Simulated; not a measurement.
YbS, 2 atoms in the cell. Symmetry: Fm-3m, No. 225, cubic system. Conventional cell: a = 5.677 Å, b = 5.677 Å, c = 5.677 Å, α = 90.00°, β = 90.00°, γ = 90.00°. Around Yb (site symmetry m-3m) lie 6 S at 2.84 Å. S (site symmetry m-3m) has 6 Yb at 2.84 Å as nearest neighbours. 

* Program: an electronic-structure code
* Task: projected density of states
* Functional: PBEsol
* Potentials or basis: built-in PAW
* Cutoff: 420 eV (not typed: the program's choice for these potentials)
* k mesh: 8 × 8 × 8
* Occupations: fermi-dirac, width 0.05 eV
* Spin: collinear spin, ferromagnetic start
* Starting moments: [1.0, 0.0] μB
* Hubbard terms: Yb f U = 5 eV
* Hubbard projectors: ortho-atomic (the default)
* Double counting: fll (the default)

Potentials or basis: built-in PAW.

Run with:

```bash
$ dft run input.yaml --threads 2 --pin off --max-ram 5632MiB --backend cpu --events-out ev --progress --plain --runs-dir out
```

Hardware: 2 threads of Arm Neoverse V2, on a shared host.

Question: How long does it take, and how much memory?

Answer: Wall time 28 s on 2 threads of Arm Neoverse V2 (shared host), peak memory 0.37 GiB. Counts: scf iterations 26, plane waves 893, k points 29, bands 22.
